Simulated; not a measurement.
**TlI: a tetragonal deformation path**

The task here is to estimate one member of a computed series from the others.

Program: an electronic-structure code. Level of theory: DFT r2SCAN, scalar-relativistic, plane waves, PAW. These are calculated values, not measurements.

### The structure to begin with

Symmetry: Pm-3m, No. 221, cubic system. The conventional cell has a = 4.198 Å, b = 4.198 Å, c = 4.198 Å, α = 90.00°, β = 90.00°, γ = 90.00°. Tl (site symmetry m-3m) has 8 I at 3.64 Å in its first shell of neighbours. Around I (site symmetry m-3m) lie 8 Tl at 3.64 Å.

Structure file:

```cif
data_structure
_symmetry_space_group_name_H-M 'Pm-3m'
_symmetry_Int_Tables_number 221
_cell_length_a 4.1980
_cell_length_b 4.1980
_cell_length_c 4.1980
_cell_angle_alpha 90.000
_cell_angle_beta 90.000
_cell_angle_gamma 90.000
_cell_volume 73.98
loop_
_atom_site_label
_atom_site_type_symbol
_atom_site_symmetry_multiplicity
_atom_site_Wyckoff_symbol
_atom_site_fract_x
_atom_site_fract_y
_atom_site_fract_z
_atom_site_occupancy
Tl1 Tl 1 a 0.00000 0.00000 0.00000 1
I1 I 1 b 0.50000 0.50000 0.50000 1
```

The cell is taken as given, not relaxed at this level.

Set-up of the first run:

Input file input.yaml:

```yaml
crystal:
  lattice:
    - [4.198, 0.0, 0.0]
    - [0.0, 4.198, 0.0]
    - [0.0, 0.0, 4.198]
  atoms:
    - { symbol: Tl, position: [0.0, 0.0, 0.0] }
    - { symbol: I, position: [0.5, 0.5, 0.5] }
basis:
  ecutwfc: 500
kpoints:
  mp_grid: { grid: [8, 8, 8] }
hamiltonian:
  xc: r2scan
scf:
  occupations: { method: gaussian, width: 0.05 }
output:
  forces: true
  stress: true
  eigenvalues: true
  write_density: true
  write_potential: true
  elf: true
  volumetric_format: npy
```

Started as:

```console
dft run input.yaml --threads 1 --pin off --max-ram 2560MiB --backend cpu --events-out ev --progress --plain --runs-dir out
```

Among the steps run: The undisturbed cell; Point ρ = 0.707; At ρ = 1.414; Point ρ = 0.850; Point ρ = 1.200; ρ = 0.780; ρ = 1.300; ρ = 0.920; At ρ = 1.100; Point ρ = 0.650; At ρ = 1.500; ρ = 0.960; Point ρ = 1.050.

One of the session's tables, all rows but one given; the rest of the session is left out.

The scan, with free energies counted from the undisturbed cell:

```
    ρ  ΔE (meV/atom)  pressure (GPa)  gap on the mesh (eV)
0.650          481.4             3.1                  0.00
0.707          341.9             2.1                  0.00
0.780          165.6             1.4                  0.00
0.850           62.9             0.9                  0.80
0.920           15.1             0.8                  1.57
0.960            3.5             0.7                  1.84
1.000            0.0             0.7                  2.01
1.050            4.7             0.7                  1.82
1.100              ?               ?                     ?
1.200           65.9             0.8                  1.43
1.300          140.2             0.8                  0.68
1.414          253.5             1.0                  0.00
1.500          351.7             1.0                  0.00
```

Estimate the missing values for ρ = 1.100.

Worked estimate for «ΔE (meV/atom)». A straight line through the neighbours (1.050, 4.7) and (1.200, 65.9) gives 4.7 + (65.9 − 4.7) × (1.100 − 1.050) / (1.200 − 1.050) = 25.1; a parabola fitted to 4 rows on both sides gives 18.5.

As computed: ΔE (meV/atom): 17.9; pressure (GPa): 0.7; gap on the mesh (eV): 1.66. In «ΔE (meV/atom)» the line misses by +7.2 and the parabola by +0.6.

Where the gap reads zero, the mesh chosen for the insulator is on the coarse side.

Cost: 13 of the runs behind this (r2SCAN single point; inputs of 2 atoms) needed 8.8 to 18 s of wall time each (median 14 s), on one thread of Arm Neoverse V1. The hosts were shared, and the program was a development build.
